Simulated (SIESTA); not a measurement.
The system is CuNi.

```xyz
2
Lattice="1.2390 0.7153 4.0715 -1.2390 0.7153 4.0715 0.0000 -1.4307 4.0715" Properties=species:S:1:pos:R:3 pbc="T T T"
Cu    0.0000    0.0000    0.0000
Ni    0.0000    0.0000    6.1073
```

The cell comes from a database or a generator and needn't be the stable form of this composition.

Alike in all runs: program SIESTA 5.4.2; functional PBE; potentials or basis PseudoDojo 0.4 standard (PBE files); basis DZP (energy shift 0.003 Ry; two zetas on semicore shells); grid cutoff 800 Ry; energy shift 0.003 Ry; k mesh 12 × 12 × 12; occupations fermi-dirac, width 0.05 eV.

Q: Only the start or the spin constraint differs. Which run ends lowest in energy?
A. collinear spin, ferromagnetic start of up to 1 μB; fixed moment 1
B. collinear spin, ferromagnetic start of up to 1 μB; fixed moment 0
C. collinear spin, ferromagnetic start of up to 1 μB; fixed moment 2

A: B.

```csv
start,free energy over the lowest (meV/atom),net moment (μB),site or absolute moments (μB),gap
"collinear spin, ferromagnetic start of up to 1 μB; fixed moment 0",0.0,0.00,-,-
"collinear spin, ferromagnetic start of up to 1 μB; fixed moment 1",80.8,1.00,Cu +0.11; Ni +0.89,-
"collinear spin, ferromagnetic start of up to 1 μB; fixed moment 2",558.5,2.00,Cu +0.50; Ni +1.50,-
```

All polarised runs hold their moment fixed, so the table maps the energy against it. A still lower state may exist.

Caveats: the basis of atomic orbitals isn't converged, which shifts pressures, moduli and gaps; the total moment is fixed, so each spin has its own Fermi level; the moment is held away from its start (some runs).

Timing: 3 timed runs behind this (PBE single point; inputs of 2 atoms) needed 6 to 6.5 min of wall time each, on one thread of Intel Xeon Platinum 8488C (Sapphire Rapids). Launch command of the longest: `siesta CuNi.fdf > CuNi.out 2>&1`. The hosts were shared, so the times are rough.
